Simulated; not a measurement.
Calculated gradients around a point defect for ZrO2 with Br replacing O

Defect: Br replacing O, cell charge +1, 48 atoms; a supercell of ZrO2 (space group Pca2_1) built from an entry of the Crystallography Open Database (COD), with the ions relaxed around the defect (PBE).

```xyz
48
Lattice="-5.2600 5.0680 5.0770 5.2600 -5.0680 5.0770 5.2600 5.0680 -5.0770" Properties=species:S:1:pos:R:3 pbc="T T T"
Zr    5.0762    3.7101    3.8533
Zr    5.1134    4.1614   -1.7943
Zr    5.1596   -1.3148    3.7820
Zr   -0.1474    3.7338    3.8581
Zr    0.2490    1.5161    1.1660
Zr    0.0754    1.2625    6.2728
Zr    0.0586    6.4752    1.3156
Zr    5.6829    1.2417    1.5992
Zr    2.5344    1.3019    3.7962
Zr    2.3312    1.2328   -1.5149
Zr    7.7620    1.3668   -1.2578
Zr    2.4887    6.4951   -1.0863
Zr    2.7715    3.8290    1.3450
Zr    2.6028    3.7639    6.1420
Zr   -2.4748    3.7396    6.3839
Zr    2.8584   -1.4158    6.3695
O     3.2747    4.6515    4.3329
O     3.4635    4.8502   -0.4610
O     3.3723   -0.3579    4.6018
O    -1.9879    4.6931    4.5434
O     1.6773    0.2102    2.1267
O     1.8659    0.2780    6.9384
O     1.8444    5.4643    2.0252
O     7.1998    0.1597    2.3615
O     0.7627    0.2886    4.5388
O    -4.5771    5.4596    4.4551
O     0.8864    5.1126    4.9413
O     0.6935    5.4585   -0.4553
O     4.5422    4.6982    2.0389
O     4.4247    4.8577   -3.5126
O     4.4291   -0.2770    2.1044
O    -0.7618    4.8307    2.1725
Br    4.3139    2.2288   -0.2371
O     4.0053    2.3331    5.0206
O    -1.2243    2.4172    5.1081
O     4.1428   -2.6705    5.0227
O     1.2709    2.7944    2.4906
O     6.3238   -2.4211    2.4188
O     6.3987    2.6952   -2.4051
O     6.5858    2.7568    2.6979
O     1.5134    2.7619   -0.0900
O     1.3907    2.5678    4.9828
O     1.3493    7.8359    0.1356
O     6.9080    2.4299    0.2441
O     3.8854    2.3228    2.4984
O    -1.5789    7.6030    2.3648
O    -1.4828    2.3522    7.6018
O    -1.3334    2.2829    2.5548
```

Atom numbers follow the list; atoms alike are taken as one site, whose name carries the number of the first.

The defect sits at fractional position (0.1965, 0.3867, 0.6300).

All values are calculated (DFT, PBE, plane waves and PAW, scalar-relativistic, 420 eV cutoff, Γ-centred 3×3×3 k-points, Fermi–Dirac smearing 0.01 eV, cell charge +1), not measured.

V_zz is the principal component of the electric field gradient with the largest magnitude, η = (V_xx − V_yy)/V_zz and C_Q = eQV_zz/h.

Moments used: Q(79Br) = 308.7 mb; Q(91Zr) = -176.0 mb; Q(17O) = -25.58 mb.

The last gradient column comes from a run on the pure host: its own cell of 12 atoms at the same lattice, PBE, 5×5×5 k-points, ions relaxed with PBE. Small differences can come from the two k-meshes. Its pressure is 6 GPa.

(1) List the sites by distance from the defect with their parameters.

Answers

(1) The run is not spin-polarised.

```json
{"site": "Br", "atoms alike": "1", "distance (Å)": "0.00", "to the next image (Å)": "8.90", "V_zz (10²¹ V/m²)": "-6.91", "η": "0.52", "C_Q (MHz)": "-51.5", "V_zz (η) in the pure host": "O 2.09 (0.23)"}
{"site": "Zr8", "atoms alike": "1", "distance (Å)": "2.49", "to the next image (Å)": "6.50", "V_zz (10²¹ V/m²)": "9.08", "η": "0.98", "C_Q (MHz)": "-38.7", "V_zz (η) in the pure host": "4.42 (0.82)"}
{"site": "Zr10", "atoms alike": "1", "distance (Å)": "2.56", "to the next image (Å)": "6.46", "V_zz (10²¹ V/m²)": "7.03", "η": "0.47", "C_Q (MHz)": "-29.9", "V_zz (η) in the pure host": "4.42 (0.82)"}
{"site": "O46", "atoms alike": "1", "distance (Å)": "2.57", "to the next image (Å)": "7.13", "V_zz (10²¹ V/m²)": "-2.77", "η": "0.53", "C_Q (MHz)": "1.72", "V_zz (η) in the pure host": "2.09 (0.23)"}
{"site": "Zr2", "atoms alike": "1", "distance (Å)": "2.61", "to the next image (Å)": "6.49", "V_zz (10²¹ V/m²)": "-12.52", "η": "0.77", "C_Q (MHz)": "53.3", "V_zz (η) in the pure host": "4.42 (0.82)"}
{"site": "O44", "atoms alike": "1", "distance (Å)": "2.65", "to the next image (Å)": "7.21", "V_zz (10²¹ V/m²)": "-1.43", "η": "0.96", "C_Q (MHz)": "0.886", "V_zz (η) in the pure host": "2.09 (0.23)"}
{"site": "Zr11", "atoms alike": "1", "distance (Å)": "3.70", "to the next image (Å)": "6.12", "V_zz (10²¹ V/m²)": "10.55", "η": "0.43", "C_Q (MHz)": "-44.9", "V_zz (η) in the pure host": "4.42 (0.82)"}
{"site": "Zr3", "atoms alike": "1", "distance (Å)": "4.79", "to the next image (Å)": "5.42", "V_zz (10²¹ V/m²)": "-5.78", "η": "0.60", "C_Q (MHz)": "24.6", "V_zz (η) in the pure host": "4.42 (0.82)"}
{"site": "O48", "atoms alike": "1", "distance (Å)": "5.52", "to the next image (Å)": "5.62", "V_zz (10²¹ V/m²)": "-1.82", "η": "0.43", "C_Q (MHz)": "1.12", "V_zz (η) in the pure host": "2.09 (0.23)"}
```

The nearest sites are listed, then the nearest (where missing) and the farthest of each element, and those where the tensor moves most: 9 of 48 sites, with |V_zz| up to 8.71 on the others.

Against the pure host, among the host's own atoms, the gradient tensor moves most on Zr2 at 2.61 Å, by 13.84 along its most changed direction (V_zz from 4.42 to -12.52, now along another axis); on O48, the farthest listed (5.52 Å), it moves by 1.56. On Zr10, O46, Zr2, O44, Zr11, Zr3 and O48 the largest value lies along another axis than in the host, so the two V_zz can't be compared directly.

The impurity has 4 Zr at 2.49–2.73 Å.

The defect repeats with the cell of 48 atoms, so it feels its images. O48 lies about as near to a second image as to the first, so V_zz and η there (zeros too) aren't those beside a lone defect. A uniform background compensates the cell's charge. Without spin–orbit coupling (the program notes it for Zr) the gradients can shift by some per cent, and by up to a factor of two, as the program warns. The cell keeps the host's lattice, and with the defect in it the PBE pressure is 15 GPa (in a charged cell this depends on the convention for the mean potential). Where η is near 1 the sign of V_zz means little.

Of two timed runs behind this (inputs of 12 to 48 atoms), the shorter needed 2.2 min of wall time and the longer 9.3 min, on 1 to 4 threads of Arm Neoverse V1. Launch command of the longer: `dft run input.yaml --threads 4 --pin off --max-ram 8192MiB --backend cpu --events-out ev --progress --plain --runs-dir out`. The machines were shared with other jobs. The program was a development build.
